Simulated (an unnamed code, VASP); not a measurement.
## Cs: VASP beside the unnamed code

```
Cs
1.0
     0.00000    3.94834    3.94834
     3.94834    0.00000    3.94834
     3.94834    3.94834    0.00000
Cs
1
Cartesian
  0.0000 0.0000 0.0000
```

This isn't the form of Cs at room conditions, which is bcc.

Alike in both runs: task relaxation of cell and atoms; functional PBE; k mesh 6 × 6 × 6; occupations fermi-dirac, width 0.05 eV; no spin polarisation.

|  | VASP | unnamed code |
| --- | --- | --- |
| version | VASP 6.6.1 | unnamed code |
| potentials or method | VASP PAW PBE potentials, release 64 (Cs_sv) | unnamed-code PAW |
| plane-wave cutoff (eV) | 600 | 420 |
| valence electrons in the cell | 9 | 9 |

The unnamed code gave:

| Property | Result |
| --- | --- |
| gap on the k mesh at the Fermi level, each at its own relaxed structure (eV) | none |
| relaxed volume (Å³/atom) | 118.47 |
| relaxed cell length with the largest relative difference (Å) | 5.513 |
| energy change over the relaxation (meV/atom) | -1 |

Which values does VASP return?

gap on the k mesh at the Fermi level, each at its own relaxed structure (eV): none; relaxed volume (Å³/atom): 118.44; relaxed cell length with the largest relative difference (Å): 5.512; energy change over the relaxation (meV/atom): -1.

A gap of «none» marks a metal or a gap that the smearing closes.

Caveats: the plane-wave basis is chosen anew once the cell has moved, so the energies of steps on either side of that aren't comparable (unnamed code). Spin-orbit coupling is left out, which matters for the levels of Cs.

Cost of the runs:

|  | VASP | unnamed code |
| --- | --- | --- |
| wall time | not given | 2.8 s |
| run on | 1 core | 2 threads |
| processor | Intel Xeon Platinum 8259CL (Skylake/Cascade Lake) | Arm Neoverse V2 |
| launch command | `mpirun -np 1 vasp_std > vasp.out` | `dft run input.yaml --threads 2 --pin off --max-ram 5632MiB --backend cpu --events-out ev --progress --plain --runs-dir out` |

Each run was timed once on a shared host, so it is rough. The unnamed code's time covers its whole relaxation, of 4 steps. The unnamed code was a development build. These times show the scale of the cost.
